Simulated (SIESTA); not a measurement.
The system is CaF2 (Fluorite).

```
Ca F
1.0
     0.00000    2.73100    2.73100
     2.73100    0.00000    2.73100
     2.73100    2.73100    0.00000
Ca F
1 2
Direct
  0.00000 0.00000 0.00000
  0.75000 0.75000 0.75000
  0.25000 0.25000 0.25000
```

- Program: SIESTA 5.4.2
- Task: single point
- Functional: PBE
- Potentials or basis: PseudoDojo 0.4 standard (PBE files)
- Basis: DZP (energy shift 0.002 Ry; d shell added on Ca)
- Grid cutoff: 800 Ry
- Energy shift: 0.002 Ry
- k mesh: 8 × 8 × 8
- Occupations: fermi-dirac, width 0.05 eV
- Spin: no spin polarisation

On this cell: pressure 2.5 GPa; largest force zero by symmetry; band gap on the k mesh 7.31 eV, indirect (least direct gap 7.57 eV).

The same run follows on a disturbed copy (atoms moved at random, drawn with an rms of 0.05 Å):

```
Ca F
1.0
     0.00000    2.73100    2.73100
     2.73100    0.00000    2.73100
     2.73100    2.73100    0.00000
Ca F
1 2
Direct
  0.01836 0.99261 0.98939
  0.74299 0.75433 0.75807
  0.25247 0.23975 0.24184
```

Task: What does the disturbed cell give?

Result: The energy moves by +8.6 meV/atom; pressure 2.8 GPa; largest force 0.431 eV/Å; band gap on the k mesh 7.28 eV, indirect (least direct gap 7.54 eV).

Forces in eV/Å, atoms in the order of the input:
```
Ca   0.196 -0.177 -0.240
F   -0.422  0.038  0.079
F    0.229  0.138  0.166
```

Stress tensor (GPa, compression positive):
```
2.92 0.08 0.07
0.08 2.77 1.11
0.07 1.11 2.69
```

Caveats: semicore shells carry a single zeta, which can move pressures by several GPa and volumes by a few percent; the basis of atomic orbitals isn't converged, which shifts pressures, moduli and gaps.

A k mesh can miss the band edges.

Timing: of two timed runs behind this (PBE single point; inputs of 3 atoms), the shorter took 32 s of wall time and the longer 37 s, on one thread of Arm Neoverse V2. Launch command of the longer: `siesta < CaF2.fdf > CaF2.out 2>&1`. The hosts were shared with other jobs.
